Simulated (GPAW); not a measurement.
# TlCl (Pm-3m) in GPAW: notebook, part 2 of 2

GPAW 26.7.0. The steps go on from the part before.

### Step 4. Relaxation of cell and atoms, LDA, target pressure 20 GPa, at which the enthalpy is minimised

run.py

```python
from ase import Atoms
from ase.filters import FrechetCellFilter
from ase.io import write
from ase.optimize import LBFGS
from ase.units import GPa
from gpaw import GPAW, PW

atoms = Atoms(['Tl', 'Cl'],
              cell=[[3.834, 0.0, 0.0],
                    [0.0, 3.834, 0.0],
                    [0.0, 0.0, 3.834]],
              scaled_positions=[[0.0, 0.0, 0.0],
                                [0.5, 0.5, 0.5]],
              pbc=True)

calc = GPAW(mode=PW(600),
            xc='LDA',
            kpts={'size': (7, 7, 7), 'gamma': True},
            occupations={'name': 'fermi-dirac', 'width': 0.05},
            nbands=19,
            convergence={'density': 1e-05, 'forces': 0.0001},
            maxiter=150,
            txt='gpaw.txt')
atoms.calc = calc
opt = LBFGS(FrechetCellFilter(atoms, scalar_pressure=20 * GPa), trajectory='relax.traj', logfile='-')
done = opt.run(fmax=0.05, steps=40)
calc.write('gs.gpw')
write('result.traj', atoms)
print('Converged:', done)
print('Cell:', atoms.cell.cellpar().round(4))
print('Volume:', round(atoms.get_volume(), 4))
print(atoms.get_scaled_positions().round(5))
```

Potentials or basis: the program's PAW data sets (release 1.2.1) made for this functional, pw.

Launch:

```
> OMP_NUM_THREADS=1 python run.py
```

gpaw.txt:

```text
__  _  _
 | _ |_)|_||  |
 |__||  | ||/\| - 26.7.0

Input parameters:
  mode=PW(ecut=600.0),
  convergence={'density': 1e-05, 'forces': 0.0001},
  kpts=MonkhorstPack(size=(7, 7, 7), gamma=True),
  maxiter=150,
  nbands=19,
  occupations=Occupations(name='fermi-dirac', width=0.05),
  xc=XC(name='LDA')

Diagonalizing LCAO Hamiltonian
Converting LCAO to pw mode
   .--------.
  /|        |
 * |        |
 | |  Cl    |
 | |        |
 | .--------.
 |/        /
 Tl-------*

Atoms  # Å, Bohr magnetons
|   | symbol |        x |        y |        z |    initial magnetic moments |
|---|--------|----------|----------|----------|-----------------------------|
| 0 |     Tl | 0.000000 | 0.000000 | 0.000000 | ( 0.0000,  0.0000,  0.0000) |
| 1 |     Cl | 1.917000 | 1.917000 | 1.917000 | ( 0.0000,  0.0000,  0.0000) |

Unit cell  # Å
| periodic |        x |        y |        z |  lengths |    angles |
|----------|----------|----------|----------|----------|-----------|
|      yes | 3.834000 | 0.000000 | 0.000000 | 3.834000 | 90.000000 |
|      yes | 0.000000 | 3.834000 | 0.000000 | 3.834000 | 90.000000 |
|      yes | 0.000000 | 0.000000 | 3.834000 | 3.834000 | 90.000000 |

Number of symmetries: 48
Symmetry operations  # r_c * U_cc + t_c -> r_c
|    | kind |            matrix            |
|----|------|------------------------------|
|  0 |  E   |  1, 0, 0,  0, 1, 0,  0, 0, 1 |
|  1 |  σ   |  1, 0, 0,  0, 1, 0,  0, 0,-1 |
|  2 |  σ   |  1, 0, 0,  0, 0, 1,  0, 1, 0 |
|  3 |  C4  |  1, 0, 0,  0, 0, 1,  0,-1, 0 |
|  4 |  C4  |  1, 0, 0,  0, 0,-1,  0, 1, 0 |
|  5 |  σ   |  1, 0, 0,  0, 0,-1,  0,-1, 0 |
|  6 |  σ   |  1, 0, 0,  0,-1, 0,  0, 0, 1 |
|  7 |  C2  |  1, 0, 0,  0,-1, 0,  0, 0,-1 |
|  8 |  σ   |  0, 1, 0,  1, 0, 0,  0, 0, 1 |
[... 173 lines left out ...]
SCF iterations
|iter     | |      energy | eigst |  dens |force |
|---------|-|-------------|-------|-------|------|
|iter:   1| |   -7.540417 | -0.74 |       |      |
|iter:   2| |   -7.470918 | -2.42 | -1.34 |      |
|iter:   3| |   -7.219664 | -2.04 | -1.38 |      |
|iter:   4| |   -7.215020 | -3.92 | -1.88 |      |
|iter:   5| |   -7.214294c| -4.65 | -2.30 |      |
[... 97 lines left out ...]
|  5 |  σ   |  1, 0, 0,  0, 0,-1,  0,-1, 0 |
|  6 |  σ   |  1, 0, 0,  0,-1, 0,  0, 0, 1 |
|  7 |  C2  |  1, 0, 0,  0,-1, 0,  0, 0,-1 |
|  8 |  σ   |  0, 1, 0,  1, 0, 0,  0, 0, 1 |
[... 228 lines left out ...]
Gap: 2.214 eV
Transition (v -> c):
  (s=0, k=10, n=9, [0.43, 0.00, 0.00]) -> (s=0, k=10, n=10, [0.43, 0.00, 0.00])
No difference between direct/indirect transitions

Stress tensor  # eV/Ang^3
|        x |        y |        z |
|----------|----------|----------|
| 0.006446 | 0.000000 | 0.000000 |
| 0.000000 | 0.006446 | 0.000000 |
| 0.000000 | 0.000000 | 0.006446 |

Forces  # eV/Ang
|        x |       y |       z |
|----------|---------|---------|
| -0.00000 | 0.00000 | 0.00000 |  # Tl   0
|  0.00000 | 0.00000 | 0.00000 |  # Cl   1

Interpolating wave functions to new cell

            Cl

       Tl

Atoms  # Å, Bohr magnetons
|   | symbol |         x |         y |        z |    initial magnetic moments |
|---|--------|-----------|-----------|----------|-----------------------------|
| 0 |     Tl | -0.000000 | -0.000000 | 0.000000 | ( 0.0000,  0.0000,  0.0000) |
| 1 |     Cl |  1.684512 |  1.684512 | 1.684512 | ( 0.0000,  0.0000,  0.0000) |

Unit cell  # Å
| periodic |         x |         y |        z |  lengths |    angles |
|----------|-----------|-----------|----------|----------|-----------|
|      yes |  3.369024 | -0.000000 | 0.000000 | 3.369024 | 90.000000 |
|      yes | -0.000000 |  3.369024 | 0.000000 | 3.369024 | 90.000000 |
|      yes |  0.000000 |  0.000000 | 3.369024 | 3.369024 | 90.000000 |

Number of symmetries: 48
Symmetry operations  # r_c * U_cc + t_c -> r_c
|    | kind |            matrix            |
|----|------|------------------------------|
|  0 |  E   |  1, 0, 0,  0, 1, 0,  0, 0, 1 |
|  1 |  σ   |  1, 0, 0,  0, 1, 0,  0, 0,-1 |
|  2 |  σ   |  1, 0, 0,  0, 0, 1,  0, 1, 0 |
|  3 |  C4  |  1, 0, 0,  0, 0, 1,  0,-1, 0 |
|  4 |  C4  |  1, 0, 0,  0, 0,-1,  0, 1, 0 |
|  5 |  σ   |  1, 0, 0,  0, 0,-1,  0,-1, 0 |
|  6 |  σ   |  1, 0, 0,  0,-1, 0,  0, 0, 1 |
|  7 |  C2  |  1, 0, 0,  0,-1, 0,  0, 0,-1 |
|  8 |  σ   |  0, 1, 0,  1, 0, 0,  0, 0, 1 |
[... 173 lines left out ...]
SCF iterations
|iter     | |      energy | eigst |  dens |force |
|---------|-|-------------|-------|-------|------|
|iter:   1| |  -17.113601 | +0.72 |       |      |
|iter:   2| |  -15.030738 | -1.59 | -0.52 |      |
|iter:   3| |   -6.615096 | -0.24 | -0.57 |      |
|iter:   4| |   -6.612326 | -1.47 | -1.45 |      |
|iter:   5| |   -6.682938 | -2.02 | -1.79 |      |
|iter:   6| |   -6.700125 | -2.58 | -2.12 |      |
|iter:   7| |   -6.699614 | -4.74 | -2.90 |      |
|iter:   8| |   -6.699579c| -5.90 | -3.49 |      |
|iter:   9| |   -6.699580c| -7.14 | -4.42 |      |
|iter:  10| |   -6.699580c| -7.56c| -4.93 |      |
|iter:  11| |   -6.699580c| -7.85c| -5.99c|      |
|iter:  12| |   -6.699580c| -9.11c| -6.14c|-23.40c|

Converged in 12 steps
Energy contributions relative to reference atoms: (reference = -562266.967151)
[... 39 lines left out ...]
Gap: 1.118 eV
Transition (v -> c):
  (s=0, k=10, n=9, [0.43, 0.00, 0.00]) -> (s=0, k=19, n=10, [0.43, 0.43, 0.43])
Direct/indirect transitions are different
Direct gap: 1.989 eV
Transition at: (s=0, k=10, n=9, [0.43, 0.00, 0.00])

Stress tensor  # eV/Ang^3
|         x |         y |         z |
|-----------|-----------|-----------|
| -0.127044 | -0.000000 |  0.000000 |
| -0.000000 | -0.127044 |  0.000000 |
|  0.000000 |  0.000000 | -0.127044 |

Forces  # eV/Ang
|        x |        y |        z |
|----------|----------|----------|
|  0.00000 |  0.00000 |  0.00000 |  # Tl   0
| -0.00000 | -0.00000 | -0.00000 |  # Cl   1

# Writing to gs.gpw (mode='')
```

Hardware: 1 thread of Intel Xeon at 2.70GHz, shared host.

Results:

| Property | Result |
| --- | --- |
| Free energy | -6.6996 eV |
| Relaxed volume | 19.12 Å³/atom |
| Relaxed cell | a = 3.369 Å, b = 3.369 Å, c = 3.369 Å, α = 90.00°, β = 90.00°, γ = 90.00° |
| Space group after relaxing (to 0.05 Å) | Pm-3m (No. 221) |
| Energy change on relaxing (the enthalpy is what falls) | +257.4 meV/atom |
| Ionic steps | 3 |
| Pressure after relaxing | 20.4 GPa |
| Band gap on the k mesh | 1.12 eV, indirect (least direct gap 1.99 eV) |

The path:
| step | energy change (eV) | largest force (eV/Å) | pressure (GPa) | volume (Å³) |
| --- | --- | --- | --- | --- |
| 1 | 0.0000 | 0.0000 | -3.31 | 56.36 |
| 2 | -0.0653 | 0.0000 | -1.03 | 51.62 |
| 3 | 0.5147 | 0.0000 | 20.35 | 38.24 |

Final structure:
```yaml
crystal:
  lattice:
    - [3.36902, 0.00000, 0.00000]
    - [0.00000, 3.36902, 0.00000]
    - [0.00000, 0.00000, 3.36902]
  atoms:
    - { symbol: Tl, position: [0.00000, 0.00000, 0.00000] }
    - { symbol: Cl, position: [0.50000, 0.50000, 0.50000] }
```

Caveat: the real-space grid changes only in steps as the cell moves; the volume moved by over 15 % at a fixed basis, so the end points are rough; spin-orbit coupling is left out, which as a rule narrows the gap of such compounds by several tenths of an eV; an odd mesh through Γ misses points on the zone boundary, where band edges often lie.

### Step 5. Summary

```csv
task,level,potentials or basis,cell,smearing,optimizer,fmax,max steps,convergence,target pressure,gap on the mesh (eV),pressure (GPa)
single point,PBE,"GPAW PAW data sets (gpaw-data 1.2.1), pw",as given,gaussian 0.011 eV,-,-,-,-,-,2.49,1.1
relaxation of cell and atoms,PBE,"GPAW PAW data sets (gpaw-data 1.2.1), pw",relaxed,fermi-dirac 0.05 eV,FIRE,0.02 eV/Å,100,density=1e-05 forces=0.0001,-,2.56,-0.1
relaxation of cell and atoms,LDA,"the program's PAW data sets (release 1.2.1) made for this functional, pw",relaxed to 20 GPa,fermi-dirac 0.05 eV,LBFGS,0.05 eV/Å,40,density=1e-05 forces=0.0001,20 GPa,1.12,20.4
```

Alike in all rows: no spin polarisation; k mesh 7 × 7 × 7; cutoff (eV) 600.

Caveats: spin-orbit coupling is left out, which as a rule narrows the gap of such compounds by several tenths of an eV; an odd mesh through Γ misses points on the zone boundary, where band edges often lie; the real-space grid changes only in steps as the cell moves (some runs); the volume moved by over 15 % at a fixed basis, so the end points are rough (some runs).

Absolute energies hang on the potentials; compare differences alone.
